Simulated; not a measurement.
Input and command of a plane-wave DFT calculation:

```yaml
crystal:
  lattice:
    - [9.0, 0.0, 0.0]
    - [0.0, 9.3, 0.0]
    - [0.0, 0.0, 5.1713537633]
  atoms:
    - { symbol: In, position: [0.5, 0.5, 0.0], spin: 0.5 }
    - { symbol: Sb, position: [0.5, 0.5, 0.5], spin: 0.5 }
basis:
  ecutwfc: 420
kpoints:
  mp_grid: { grid: [1, 1, 13] }
hamiltonian:
  xc: pbe
scf:
  occupations: { method: gaussian, width: 0.05 }
output:
  forces: true
  stress: true
  eigenvalues: true
  populations: true
  write_density: true
  write_potential: true
  elf: true
  volumetric_format: npy
magnetization:
  spin_polarized: true
relax:
  adjacent_minimum: "off"
  f_tol: 0.01
  max_steps: 45
  cell: { fix: [a, b, alpha, beta, gamma], stress_tol: 0.03 }
```

```bash
dft run input.yaml --threads 2 --pin off --max-ram 5120MiB --backend cpu --events-out ev --progress --plain --runs-dir out
```

Processor: Arm Neoverse V1, 2 threads, on a host shared with other jobs.

Q: Estimate time, memory and problem size.

A: About 27 s on 2 threads of Arm Neoverse V1, with other jobs on the host, peak memory 0.68 GiB. It solves 19 bands at 7 k points (the mesh reduced by the symmetry that the task leaves, which can be less than the crystal's) with about 9051 plane waves (on the last cell), in 43 SCF iterations over 5 ionic steps.
